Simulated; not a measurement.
Runs of the program on LaAg. The structure is cubic, space group Pm-3m (No. 221). The conventional cell has a = 3.760 Å, b = 3.760 Å, c = 3.760 Å, α = 90.00°, β = 90.00°, γ = 90.00°. La (site symmetry m-3m) is surrounded by 8 Ag at 3.26 Å. Ag (site symmetry m-3m) has 8 La at 3.26 Å as nearest neighbours.

```csv
task,level,potentials or basis,spin,cell,k mesh,cutoff (eV),basis error allowed,pressure (GPa),relaxed volume (Å³/atom)
band structure,PBEsol,"all-electron LAPW, relativistic spinors","SOC, no magnetisation",as given,5 × 5 × 5,169,0.001 eV/atom,-0.2,-
relaxation of cell and atoms,PBEsol,"all-electron LAPW, scalar-relativistic",off,relaxed,5 × 5 × 5,-,0.001 eV/atom,0.0,26.50
band structure,PBEsol,"all-electron LAPW, scalar-relativistic",off,as given,5 × 5 × 5,168,0.001 eV/atom,-0.2,-
relaxation of cell and atoms,PBEsol,"all-electron LAPW, relativistic spinors","SOC, no magnetisation",relaxed,5 × 5 × 5,-,0.001 eV/atom,0.0,26.47
band structure,LDA,"all-electron LAPW, scalar-relativistic",off,as given,7 × 7 × 7,167,0.001 eV/atom,(a),-
band structure,PBEsol,"all-electron LAPW, scalar-relativistic",off,as given,7 × 7 × 7,168,0.001 eV/atom,-0.4,-
```

Alike in all rows: smearing fermi-dirac 0.05 eV.

Task: Fill in the values left out.

Result: (a) -2.5.

Caveats: the k mesh is thin for a metal, which can move the energy by tens of meV per atom (some runs).

Not every run made on this cell is shown here.

Timing: 6 timed runs behind this (inputs of 2 atoms) needed 6.2 to 59 s of wall time each (median 7.8 s), on 2 threads of AMD EPYC 7R43 (Zen 3) or Arm Neoverse V1. Of these: LDA band structure, 6.5 s; PBEsol cell relaxation with spin-orbit coupling, 59 s. The times give a sense of scale, and aren't a controlled comparison. The hosts were shared, so the times are rough. The program was a development build.
